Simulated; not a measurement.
**Gradients around a point defect in Cu2O with Rb replacing Cu**

Defect: Rb replacing Cu, neutral cell, 48 atoms; a supercell of Cu2O (cuprite type, Pn-3m) built from an entry of the Crystallography Open Database (COD), with the ions relaxed around the defect (PBE).

Space group R-3m:H (No. 166); a = 12.0491, c = 14.7571 Å, γ = 120.00°.

```
site  Wyckoff  site symmetry       x       y       z
  Rb       3a            -3m  0.0000  0.0000  0.0000
 Cu2       9d           .2/m  0.8333  0.6667  0.1667
 Cu4       9e           .2/m  0.6667  0.8333  0.3333
 Cu8       3b            -3m  0.0000  0.0000  0.5000
 Cu9      18h             .m  0.8320  0.9160  0.1921
Cu10      18f             .2  0.6667  0.6014  0.3333
Cu13      18h             .m  0.1698  0.0849  0.3388
Cu14      18g             .2  0.0000  0.7505  0.5000
 O33       6c             3m  0.0000  0.0000  0.8324
 O34      18h             .m  0.8345  0.6690  0.0411
 O36      18h             .m  0.6600  0.8300  0.2092
 O40       6c             3m  0.0000  0.0000  0.3771
```

One atom of each set is listed; the run and its k-mesh use a cell of 48 atoms with edges of 8.52, 8.52, 8.52 Å.

The numbers come from a DFT calculation (PBE, plane waves and PAW, scalar-relativistic, 420 eV cutoff, Γ-centred 2×2×2 k-points, Fermi–Dirac smearing 0.01 eV).

V_zz is the principal component of the electric field gradient with the largest magnitude, η = (V_xx − V_yy)/V_zz and C_Q = eQV_zz/h.

Moments used: Q(85Rb) = 276.0 mb; Q(17O) = -25.58 mb; Q(63Cu) = -220.0 mb.

The last gradient column comes from a run on the pure host: its own cell of 6 atoms at the same lattice, PBE, 8×8×8 k-points, ions relaxed with PBE. Small differences can come from the two k-meshes. Its pressure is 3 GPa.

Task: List the sites by distance from the defect with their parameters.

Result: The run is not spin-polarised.

```csv
site,atoms alike,distance (Å),V_zz (10²¹ V/m²),η,C_Q (MHz),V_zz (η) in the pure host
Rb,1,0.00,-19.58,0.00,-131,Cu -5.30 (0.00)
O33,2,2.47,-8.36,0.00,5.17,0.00
Cu10,6,3.23,-5.47,0.10,29.1,-5.30 (0.00)
Cu9,6,3.33,-6.73,0.16,35.8,-5.30 (0.00)
O34,6,3.51,-2.31,0.40,1.43,0.00
Cu2,3,4.26,-5.41,0.27,28.8,-5.30 (0.00)
O36,6,4.70,-1.44,0.51,0.889,0.00
Cu13,6,5.19,-5.41,0.35,28.8,-5.30 (0.00)
Cu14,6,5.22,-6.16,0.05,32.8,-5.30 (0.00)
O40,2,5.57,-1.25,0.00,0.775,0.00
Cu8,1,7.38,-6.32,0.00,33.6,-5.30 (0.00)
```

The nearest sites are listed, then the nearest (where missing) and the farthest of each element: 11 of 12 sites, with |V_zz| up to 5.37 on the others.

Against the pure host, among the host's own atoms, the gradient tensor moves most on O33 at 2.47 Å, by 8.36 along its most changed direction (V_zz from 0.00 to -8.36); on Cu8, the farthest listed (7.38 Å), it moves by 1.02.

Away from the defect V_zz changes steadily on O from -8.36 at 2.47 Å to -1.25 at 5.57 Å.

The impurity has 2 O at 2.47 Å, angle 180°.

The defect repeats with the cell of 48 atoms, so it feels its images. Cu2, Cu13, Cu14 and Cu8 lie about as near to a second image as to the first, so V_zz and η there (zeros too) aren't those beside a lone defect. The relaxation keeps the site symmetry -3m of the start, so the impurity can't leave its site, and an angle of 180° at it is imposed, not found; a start off the site could end lower. Semilocal functionals underestimate gradients at Cu(I) with two or three neighbours, in Cu₂O by a fifth to nearly a half. Without spin–orbit coupling (the program notes it for Rb) the gradients can shift by some per cent, and by up to a factor of two as the program warns. The cell keeps the host's lattice, and with the defect in it the PBE pressure is 7 GPa.

Of two timed runs behind this (inputs of 6 to 48 atoms), the shorter took 25 s of wall time and the longer 4.3 min, on 1 to 4 threads of Arm Neoverse N1 or Arm Neoverse V1. Launch command of the longer: `dft run input.yaml --threads 4 --pin off --max-ram 8192MiB --backend cpu --events-out ev --progress --plain --runs-dir out`. The machines were shared, and the program was a development build.
